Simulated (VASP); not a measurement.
# CsH: single point with PBE

The system is CsH.

```
Cs H
1.0
     3.81841    0.00000    0.00000
     0.00000    3.81841    0.00000
     0.00000    0.00000    3.81841
Cs H
1 1
Direct
  0.98351 0.99981 0.99523
  0.50324 0.49346 0.50538
```

The cell comes from a database or a generator and needn't be the stable form of this composition.

The cell isn't the ideal one: atoms moved at random, drawn with an rms of 0.05 Å.

* Program: VASP 6.6.1
* Task: single point
* Functional: PBE
* Potentials or basis: VASP PAW PBE potentials, release 64 (Cs_sv, H)
* Cutoff: 520 eV
* k mesh: 7 × 7 × 7
* Occupations: fermi-dirac, width 0.05 eV
* Spin: no spin polarisation
* Further INCAR settings: ALGO = Normal; EDIFF = 1e-07; NBANDS = 12

| Item | Value |
| --- | --- |
| Pressure | 0.4 GPa |
| Largest force | 0.032 eV/Å |
| Band gap on the k mesh | 3.06 eV, indirect (least direct gap 3.17 eV) |

Forces in eV/Å, atoms in the order of the input:
```
Cs   0.028 -0.009  0.014
H   -0.028  0.009 -0.014
```

Levels at points of the mesh, in eV from the valence-band top:
| k point | band 3 | band 4 | band 5 | band 6 | band 7 | band 8 |
| --- | --- | --- | --- | --- | --- | --- |
| (0.00, 0.00, 0.00) | -7.65 | -7.65 | -1.72 | 3.61 | 3.61 | 7.39 |

Wall time 33 s on 1 thread of Intel(R) Xeon(R) 6975P-C (Granite Rapids), with other jobs on the host, peak memory 0.23 GiB.

Caveat: spin-orbit coupling is left out, which moves the levels of the heavy elements; an odd mesh through Γ misses points on the zone boundary, where band edges often lie.
